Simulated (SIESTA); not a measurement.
**B2Ru under changes of volume**

One of the cells (8.972 Å³/atom); the others are scaled copies at fixed shape and fractional positions:

```
Ru B
1.0
     2.86500    0.00000    0.00000
     0.00000    4.64500    0.00000
     0.00000    0.00000    4.04500
Ru B
2 4
Direct
  0.50000 0.50000 0.15080
  0.00000 0.00000 0.84920
  0.50000 0.69100 0.63900
  0.50000 0.30900 0.63900
  0.00000 0.19100 0.36100
  0.00000 0.80900 0.36100
```

```yaml
Program: SIESTA 5.4.2
Functional: LDA
Potentials_or_basis: PseudoDojo 0.4 standard (LDA files)
Basis: DZP (energy shift 0.003 Ry; two zetas on semicore shells)
Grid_cutoff: 800 Ry
Energy_shift: 0.003 Ry
k_mesh: 7 × 4 × 5
Occupations: fermi-dirac, width 0.05 eV
Spin: no spin polarisation
```

| volume (Å³/atom) | energy over the lowest point (meV/atom) | pressure (GPa) | largest force (eV/Å) |
| --- | --- | --- | --- |
| 8.433 | ? | ? | ? |
| 8.613 | 3.41 | 6.6 | 0.587 |
| 8.792 | 0.00 | -0.4 | 0.567 |
| 8.972 | 3.95 | -6.6 | 0.547 |
| 9.151 | 14.57 | -12.2 | 0.546 |
| 9.331 | 31.20 | -17.3 | 0.660 |
| 9.510 | 53.18 | -21.9 | 0.769 |

Problem. What does the run at 8.433 Å³/atom give?

Solution. Energy over the lowest point 15.05 meV/atom; pressure 14.4 GPa; largest force 0.606 eV/Å.

Worked out: A Birch-Murnaghan fit of order 3 (a polynomial in V^(-2/3)) to the other rows has its minimum at 8.78 Å³/atom with B0 = V·E''(V) = 324 GPa and B' = 4.1 at fixed shape and positions, which overstates the stiffness. It gives 15.07 meV/atom at 8.433 Å³/atom, against the run's 15.05, and -dE/dV = 14.3 GPa, against 14.4.

Energies are extrapolated to zero smearing.

Caveats: the basis of atomic orbitals isn't converged, which shifts pressures, moduli and gaps.

Cost: 7 timed runs behind this (LDA single point; inputs of 6 atoms) took 3.8 to 4.2 min of wall time each (median 4 min), on one thread of Arm Neoverse V2. Launch command of the longest: `siesta < B2Ru.fdf > B2Ru.out 2>&1`. The hosts were shared with other jobs.
